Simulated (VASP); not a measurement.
# Fe (Im-3m) in VASP: further runs

The runs below take Fe through single point, relaxation of cell and atoms, with PBE.

All numbers are computed with VASP 6.6.1; they aren't measurements. Logs are shortened: lines on timing, memory, paths and dates and some standing lists are left out, and cuts for length are marked.

## (1) The crystal as given

The structure is cubic, space group Im-3m (No. 229). Conventional cell: a = 2.886 Å, b = 2.886 Å, c = 2.886 Å, α = 90.00°, β = 90.00°, γ = 90.00°. Around Fe (site symmetry m-3m) lie 8 Fe at 2.50 Å.

## (2) Single point, PBE

Input file INCAR:

```
SYSTEM = Fe
ALGO = Normal
EDIFF = 1E-6
ENCUT = 600
GGA = PE
ISIF = 2
ISMEAR = 1
LASPH = .TRUE.
LCHARG = .FALSE.
LREAL = .FALSE.
LWAVE = .FALSE.
NELM = 80
PREC = Accurate
SIGMA = 0.1
```

Input file KPOINTS:

```
k-points
0
G
  18 18 18
  0 0 0
```

Input file POSCAR:

```
Fe
1.0
   -1.4430000000      1.4430000000      1.4430000000
    1.4430000000     -1.4430000000      1.4430000000
    1.4430000000      1.4430000000     -1.4430000000
Fe
1
Direct
    0.0000000000      0.0000000000      0.0000000000
```

Potentials or basis: VASP PAW PBE potentials, release 64 (Fe).

Launch:

```bash
> cat potpaw_PBE.64/Fe/POTCAR > POTCAR
> mpirun -np 1 vasp_std > vasp.out
```

OUTCAR:

```text
SYSTEM = Fe
   EDIFF = 1E-6
   ENCUT = 600
   GGA = PE
   ISIF = 2
   ISMEAR = 1
   LASPH = .TRUE.
   LREAL = .FALSE.
   NELM = 80
   PREC = Accurate

 ion  position               nearest neighbor table
   1  0.000  0.000  0.000-

  LATTYP: Found a body centered cubic cell.
 ALAT       =     2.8860000000

  Lattice vectors:

 A1 = (  -1.4430000000,   1.4430000000,   1.4430000000)
 A2 = (   1.4430000000,  -1.4430000000,   1.4430000000)
 A3 = (   1.4430000000,   1.4430000000,  -1.4430000000)

Analysis of symmetry for initial positions (statically):
=====================================================================
 Subroutine PRICEL returns:
 Original cell was already a primitive cell.

 Routine SETGRP: Setting up the symmetry group for a
 body centered cubic supercell.

 Subroutine GETGRP returns: Found 48 space group operations
 (whereof 48 operations were pure point group operations)
 out of a pool of 48 trial point group operations.

The static configuration has the point symmetry O_h .

Analysis of symmetry for dynamics (positions and initial velocities):
=====================================================================
 Subroutine PRICEL returns:
 Original cell was already a primitive cell.

 Routine SETGRP: Setting up the symmetry group for a
 body centered cubic supercell.

 Subroutine GETGRP returns: Found 48 space group operations
 (whereof 48 operations were pure point group operations)
 out of a pool of 48 trial point group operations.

The dynamic configuration has the point symmetry O_h .

 Subroutine INISYM returns: Found 48 space group operations
 (whereof 48 operations are pure point group operations),
 and found     1 'primitive' translations

----------------------------------------------------------------------------------------

                                     Primitive cell

  volume of cell :      12.0187

  direct lattice vectors                    reciprocal lattice vectors
    -1.443000000  1.443000000  1.443000000     0.000000000  0.346500347  0.346500347
     1.443000000 -1.443000000  1.443000000     0.346500347  0.000000000  0.346500347
     1.443000000  1.443000000 -1.443000000     0.346500347  0.346500347  0.000000000

  length of vectors
     2.499349315  2.499349315  2.499349315     0.490025489  0.490025489  0.490025489

  position of ions in fractional coordinates (direct lattice)
     0.000000000  0.000000000  0.000000000

  ion indices of the primitive-cell ions
   primitive index   ion index
                 1           1

----------------------------------------------------------------------------------------

 KPOINTS: k-points

Automatic generation of k-mesh.
 Grid dimensions read from file:
 generate k-points for:   18   18   18

 Generating k-lattice:

  Cartesian coordinates                     Fractional coordinates (reciprocal lattice)
     0.000000000  0.019250019  0.019250019     0.055555556  0.000000000  0.000000000
     0.019250019  0.000000000  0.019250019     0.000000000  0.055555556  0.000000000
     0.019250019  0.019250019  0.000000000     0.000000000  0.000000000  0.055555556

  Length of vectors
     0.027223638  0.027223638  0.027223638

  Shift w.r.t. Gamma in fractional coordinates (k-lattice)
     0.000000000  0.000000000  0.000000000

 Subroutine IBZKPT returns following result:
 ===========================================

 Found    195 irreducible k-points:

 Following reciprocal coordinates:
            Coordinates               Weight
  0.000000  0.000000  0.000000      1.000000
  0.055556  0.000000  0.000000     12.000000
  0.111111  0.000000  0.000000     12.000000
  0.166667  0.000000  0.000000     12.000000
  0.222222  0.000000  0.000000     12.000000
  0.277778  0.000000  0.000000     12.000000
[... 16 lines left out ...]
  0.333333  0.111111  0.000000     48.000000
  0.388889  0.111111 -0.000000     48.000000
 [... further k-points ...]
   k-points           NKPTS =    195   k-points in BZ     NKDIM =    195   number of bands    NBANDS=      8
   number of dos      NEDOS =    301   number of ions     NIONS =      1
   total plane-waves  NPLWV =   8000
   dimension x,y,z NGX =    20 NGY =   20 NGZ =   20
   dimension x,y,z NGXF=    40 NGYF=   40 NGZF=   40
   ions per type =               1
   NGX,Y,Z   is equivalent  to a cutoff of  13.30, 13.30, 13.30 a.u.
   NGXF,Y,Z  is equivalent  to a cutoff of  26.61, 26.61, 26.61 a.u.
 SYSTEM =  Fe
   PREC   = accura    normal or accurate (medium, high low for compatibility)
   ISTART =      0    job   : 0-new  1-cont  2-samecut
   ICHARG =      2    charge: 1-file 2-atom 10-const
   ISPIN  =      1    spin polarized calculation?
   LNONCOLLINEAR =      F non collinear calculations
   LSORBIT =      F    spin-orbit coupling
   LASPH  =      T    aspherical Exc in radial PAW
   ENCUT  =  600.0 eV  44.10 Ry    6.64 a.u.   4.99  4.99  4.99*2*pi/ulx,y,z
   NELM   =     80;   NELMIN=  2; NELMDL= -5     # of ELM steps
   EDIFF  = 0.1E-05   stopping-criterion for ELM
   LREAL  =      F    real-space projection
[... 7 lines left out ...]
   TEBEG  =    0.0;   TEEND  =   0.0 temperature during run
   PSTRESS=    0.0 pullay stress
   NELECT =       8.0000    total number of electrons
   NUPDOWN=      -1.0000    fix difference up-down
   EMIN   =  10.00;   EMAX   =-10.00  energy-range for DOS
   EFERMI =   0.00;   METHOD = LEGACY
   ISMEAR =     1;   SIGMA  =   0.10  broadening in eV -4-tet -1-fermi 0-gaus
   EFERMI_NEDOS =   21; number of points for ismear=-14 and -15
   IALGO  =     38    algorithm
   IMIX   =      4    mixing-type and parameters
     AMIX     =   0.40;   BMIX     =  1.00
     AMIX_MAG =   1.60;   BMIX_MAG =  1.00
  volume/ion in A,a.u.               =      12.02        81.11
  Fermi-wavevector in a.u.,A,eV,Ry     =   1.429394  2.701162 27.798962  2.043166
  Thomas-Fermi vector in A             =   2.549352
   LORBIT       =      0    0 simple, 1 ext, 2 COOP (PROOUT), +10 PAW based schemes
   GGA     = PE    functional components
   LHFCALC =     F    Hartree Fock is set to
   AEXX    =    0.0000 exact exchange contribution
   IVDW    =     0    specifies the selected vdW correction
   LEPSILON=     F    determine dielectric tensor
   LRPA    =     F    only Hartree local field effects (RPA)
 non-spin polarized calculation
 Methfessel and Paxton  Order N= 1 SIGMA  =   0.10
  energy-cutoff  :      600.00
  volume of cell :       12.02
 maximum number of plane-waves:       418
   NGX =  9   NGY =  9   NGZ =  9

 number of electron       7.9999995 magnetization

 Free energy of the ion-electron system (eV)
  ---------------------------------------------------
  ext. energy  EPLUGINS =         0.00000000
  ---------------------------------------------------
  free energy    TOTEN  =        -7.61629215 eV

  energy without entropy =       -7.61727469  energy(sigma->0) =       -7.61661966

 E-fermi :   5.3044     XC(G=0): -12.8476

 val. band max:        5.3029236249   @ k =   0.1111   0.0556  -0.0000
 cond. band min:       5.3051405725   @ k =   0.5000   0.5000   0.3333
 fundamental gap:      0.0022169476
 Fermi energy:         5.3044071870

 k-point     1 :       0.0000    0.0000    0.0000
  band No.  band energies     occupation
      1      -2.7861      2.00000
      2       3.8299      2.00000
      3       3.8299      2.00000
      4       3.8299      2.00000
      5       5.2694      1.55410
      6       5.2694      1.55407
      7      29.6076      0.00000
      8      29.6076      0.00000

 k-point     2 :       0.0556    0.0000    0.0000
  band No.  band energies     occupation
      1      -2.6633      2.00000
      2       3.7955      2.00000
      3       3.8264      2.00000
      4       3.8954      2.00000
      5       5.2337      1.92453
      6       5.2721      1.51609
      7      28.7703      0.00000
      8      29.4409      0.00000

 k-point     3 :       0.1111    0.0000    0.0000
  band No.  band energies     occupation
      1      -2.3015      2.00000
      2       3.6975      2.00000
      3       3.8068      2.00000
      4       4.0871      2.00000
      5       5.1477      2.04919
      6       5.2809      1.38556
      7      26.8435      0.00000
      8      28.7805      0.00000

 k-point     4 :       0.1667    0.0000    0.0000
  band No.  band energies     occupation
      1      -1.7224      2.00000
      2       3.5498      2.00000
      3       3.7530      2.00000
      4       4.3907      2.00000
      5       5.0650      2.00367
      6       5.2974      1.11864
      7      24.4653      0.00000
      8      27.7157      0.00000

 k-point     5 :       0.2222    0.0000    0.0000
  band No.  band energies     occupation
      1      -0.9722      2.00000
      2       3.3727      2.00000
      3       3.6747      2.00000
      4       4.7809      2.00000
      5       5.0362      2.00099
      6       5.3225      0.69914
      7      21.9402      0.00000
      8      26.5189      0.00000
[... 177 lines left out ...]
 k-point    22 :       0.2778    0.1111    0.0000
  band No.  band energies     occupation
      1       0.8568      2.00000
      2       3.0317      2.00000
      3       3.5469      2.00000
      4       5.0596      2.00291
      5       5.4803     -0.03210
      6       6.1182     -0.00000
      7      17.2577      0.00000
      8      22.0828      0.00000

 k-point    23 :       0.3333    0.1111    0.0000
  band No.  band energies     occupation
      1       1.2599      2.00000
      2       2.9081      2.00000
      3       3.9259      2.00000
      4       5.1527      2.05379
      5       5.5593     -0.00186
      6       6.7321     -0.00000
      7      15.1015      0.00000
      8      21.4633      0.00000

 k-point    24 :       0.3889    0.1111   -0.0000
  band No.  band energies     occupation
      1       1.3941      2.00000
      2       2.8311      2.00000
      3       4.3400      2.00000
      4       5.2032      2.05263
      5       5.6828     -0.00000
      6       7.3818      0.00000
      7      13.3991      0.00000
      8      21.0714      0.00000

 [... further k-points ...]

------------------------ aborting loop because EDIFF is reached ----------------------------------------

  FORCE on cell =-STRESS in cart. coord.  units (eV):
  Direction    XX          YY          ZZ          XY          YZ          ZX
  --------------------------------------------------------------------------------------
  -------------------------------------------------------------------------------------
  Total       -2.0270833     -2.0270833     -2.0270833      0.0000000     -0.0000000      0.0000000
  in kB     -270.2235494   -270.2235494   -270.2235494      0.0000000     -0.0000000      0.0000000
  external PRESSURE =    -270.2235494 kB  Pullay stress =       0.0000000 kB

 VOLUME and BASIS-vectors are now :
 -----------------------------------------------------------------------------
  energy-cutoff  :      600.00
  volume of cell :       12.02
      direct lattice vectors                 reciprocal lattice vectors
    -1.443000000  1.443000000  1.443000000     0.000000000  0.346500347  0.346500347
     1.443000000 -1.443000000  1.443000000     0.346500347  0.000000000  0.346500347
     1.443000000  1.443000000 -1.443000000     0.346500347  0.346500347  0.000000000

 POSITION                                       TOTAL-FORCE (eV/Angst)
 -----------------------------------------------------------------------------------
      0.00000      0.00000      0.00000         0.000000     -0.000000      0.000000
 -----------------------------------------------------------------------------------
    total drift:                                0.000000     -0.000000      0.000000

  FREE ENERGIE OF THE ION-ELECTRON SYSTEM (eV)
  ---------------------------------------------------
  free  energy   TOTEN  =        -7.6162921458 eV

  energy  without entropy=       -7.6172746862  energy(sigma->0) =       -7.61661966
```

Wall time 11 s (1 thread of Intel Xeon Platinum 8488C (Sapphire Rapids), shared host); peak memory 0.14 GiB.

What came out:

| Quantity | Value |
| --- | --- |
| Free energy | -7.6163 eV |
| Pressure | -27.0 GPa |
| Band gap on the k mesh | none (metal or under the smearing width) |

Caveat: so large a pressure means that the cell lies far from this level's equilibrium, or that cutoff or potentials fall short; the run has no spin polarisation. Spin polarisation is off, so any magnetic state and its effect on volume and gap are missing.

## (3) Relaxation of cell and atoms, PBE

Input file INCAR:

```
PREC = Accurate
ENCUT = 600
EDIFF = 1E-6
ISMEAR = 1
SIGMA = 0.1
LREAL = F
LASPH = T
NELM = 80
ALGO = Normal
ISIF = 3
LWAVE = F
LCHARG = F
GGA = PE
IBRION = 2
NSW = 90
EDIFFG = -0.01
```

Input file KPOINTS:

```
regular mesh
0
Gamma
  18 18 18
```

POSCAR is that of step 2.

Potentials or basis: VASP PAW PBE potentials, release 64 (Fe).

Launch:

```bash
> cat potpaw_PBE.64/Fe/POTCAR > POTCAR
> mpirun -np 1 vasp_std > vasp.out
```

Run time: 39 s. Hardware: 1 thread of Intel Xeon Platinum 8488C (Sapphire Rapids), shared host; peak memory 0.15 GiB.

The run converged. Its results:

```
Free energy                            : -7.7668 eV
Relaxed volume                         : 10.46 Å³/atom
Relaxed cell                           : a = 2.386 Å, b = 2.386 Å, c = 2.386 Å, α = 109.47°, β = 109.47°, γ = 109.47°
Space group after relaxing (to 0.05 Å) : Im-3m (No. 229)
Energy gained by relaxing              : 150.5 meV/atom
Ionic steps                            : 7
Pressure after relaxing                : 0.0 GPa
Band gap on the k mesh                 : none (metal or under the smearing width)
```

The path:
| step | energy change (eV) | largest force (eV/Å) | pressure (GPa) | volume (Å³) |
| --- | --- | --- | --- | --- |
| 1 | 0.0000 | 0.0000 | -27.02 | 12.02 |
| 2 | 0.1438 | 0.0000 | 67.75 | 8.83 |
| 3 | -0.1502 | 0.0000 | -1.44 | 10.52 |
| 4 | -0.1504 | 0.0000 | -0.37 | 10.47 |
| 5 | -0.1504 | 0.0000 | 0.40 | 10.44 |
| 6 | -0.1504 | 0.0000 | -0.46 | 10.48 |
| 7 | -0.1505 | 0.0000 | 0.03 | 10.46 |

Final structure:
```yaml
crystal:
  lattice:
    - [-1.37758, 1.37758, 1.37758]
    - [1.37758, -1.37758, 1.37758]
    - [1.37758, 1.37758, -1.37758]
  atoms:
    - { symbol: Fe, position: [0.00000, 0.00000, 0.00000] }
```

Levels at points of the mesh, in eV from the Fermi level:
| k point | band 1 | band 2 | band 3 | band 4 | band 5 | band 6 | band 7 | band 8 |
| --- | --- | --- | --- | --- | --- | --- | --- | --- |
| (0.00, 0.00, 0.00) | -8.91 | -1.80 | -1.80 | -1.80 | -0.05 | -0.05 | 25.69 | 25.69 |
| (0.50, 0.00, 0.00) | -4.92 | -3.10 | -0.07 | 0.20 | 0.50 | 1.36 | 8.60 | 19.04 |
| (0.50, 0.50, 0.50) | -4.68 | -4.68 | 1.04 | 1.04 | 1.04 | 10.62 | 10.62 | 10.62 |

Caveat: the volume moved by -13 % from the deposited cell, more than functionals usually miss; the run has no spin polarisation.

## (4) Relaxation of cell and atoms, PBE

This run uses another cell than the first one, of 10.46 Å³/atom, 0.870 times its volume.

Changes to INCAR since step 3:

```diff
@@ -2,3 +2,3 @@
 ENCUT = 600
-EDIFF = 1E-6
+EDIFF = 1E-7
 ISMEAR = 1
@@ -15,2 +15,2 @@
 NSW = 90
-EDIFFG = -0.01
+EDIFFG = -0.005
```

KPOINTS is that of step 3.

Input file POSCAR:

```
Fe                                      
1.0
   -1.3775836885      1.3775836885      1.3775836885
    1.3775836885     -1.3775836885      1.3775836885
    1.3775836885      1.3775836885     -1.3775836885
  Fe            
     1
Direct
     0.0000000000000000    0.0000000000000000    0.0000000000000000
```

Launch:

```bash
> cat potpaw_PBE.64/Fe/POTCAR > POTCAR
> mpirun -np 1 vasp_std > vasp.out
```

Run time: 12 s. Hardware: 1 thread of Intel Xeon Platinum 8488C (Sapphire Rapids), shared host; peak memory 0.14 GiB.

The run converged. Its results:

```yaml
Free_energy: -7.7661 eV
Pressure_after_relaxing: 0.0 GPa
Band_gap_on_the_k_mesh: none (metal or under the smearing width)
```

Final structure:
```cif
data_structure
_symmetry_space_group_name_H-M 'P 1'
_symmetry_Int_Tables_number 1
_cell_length_a 2.3860
_cell_length_b 2.3860
_cell_length_c 2.3860
_cell_angle_alpha 109.471
_cell_angle_beta 109.471
_cell_angle_gamma 109.471
_cell_volume 10.46
loop_
_atom_site_label
_atom_site_type_symbol
_atom_site_fract_x
_atom_site_fract_y
_atom_site_fract_z
_atom_site_occupancy
Fe1 Fe 0.00000 0.00000 0.00000 1
```

Levels at points of the mesh, in eV from the Fermi level:
| k point | band 1 | band 2 | band 3 | band 4 | band 5 | band 6 | band 7 | band 8 |
| --- | --- | --- | --- | --- | --- | --- | --- | --- |
| (0.00, 0.00, 0.00) | -8.91 | -1.80 | -1.80 | -1.80 | -0.05 | -0.05 | 25.69 | 25.69 |
| (0.50, 0.00, 0.00) | -4.92 | -3.10 | -0.07 | 0.20 | 0.50 | 1.36 | 8.60 | 19.04 |
| (0.50, 0.50, 0.50) | -4.68 | -4.68 | 1.04 | 1.04 | 1.04 | 10.62 | 10.62 | 10.62 |

Caveat: the relaxation stopped at its first step, so nothing moved; the run has no spin polarisation. Spin polarisation is off, so any magnetic state and its effect on volume and gap are missing.
